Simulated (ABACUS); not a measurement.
Runs of ABACUS 3.10.1 on MgRh. The structure is cubic, space group Pm-3m (No. 221). The conventional cell has a = 3.099 Å, b = 3.099 Å, c = 3.099 Å, α = 90.00°, β = 90.00°, γ = 90.00°. Around Rh (site symmetry m-3m) lie 8 Mg at 2.68 Å. Mg (site symmetry m-3m) has 8 Rh at 2.68 Å as nearest neighbours. 

| task | potentials or basis | cell | gap on the mesh (eV) | pressure (GPa) | V0 of scaled cells (Å³/atom) | B0 (GPa) |
| --- | --- | --- | --- | --- | --- | --- |
| single point | PseudoDojo NC SR 0.4.1 PBE standard, TZDP LCAO (the cutoffs set its grid) | as given | none | 3.0 | - | - |
| equation of state | PseudoDojo NC SR 0.4.1 PBE standard, TZDP LCAO (the cutoffs set its grid) | as given | - | - | (a) | 116 |
| equation of state | PseudoDojo NC SR 0.4.1 PBE standard, DZP LCAO (the cutoffs set its grid) | as given | - | - | 15.40 | 115 |
| single point | PseudoDojo NC SR 0.4.1 PBE standard, DZP LCAO (the cutoffs set its grid) | as given | none | (b) | - | - |
| single point | PseudoDojo NC SR 0.4.1 PBE standard, DZP LCAO (the cutoffs set its grid) | atoms moved at random, drawn with an rms of 0.05 Å | none | 4.4 | - | - |

Alike in all rows: level PBE; no spin polarisation; k mesh 9 × 9 × 9; cutoff (eV) 1361; smearing fermi-dirac 0.05 eV.

Question: Fill in the values left out.

Answer: (a) 15.25; (b) 4.2.

Caveats: the atomic orbitals were generated for these runs and aren't a published set; the basis of atomic orbitals isn't converged, which shifts pressures, moduli and gaps.

A k mesh can miss the band edges, and the runs leave out spin-orbit coupling on Rh.

A gap of «none» marks a metal or a gap under the smearing width.

Wall times with 2 atoms in the input: PBE single point (3 runs), 5.1 to 11 s each; PBE equation of state (2 runs), 36 to 72 s each. They ran on 4 MPI ranks of AMD EPYC 7B13 (Zen 3). Launch command: `OMP_NUM_THREADS=1 mpirun -np 4 abacus > log`. Each time covers all that its run computed. The hosts were shared with other jobs.
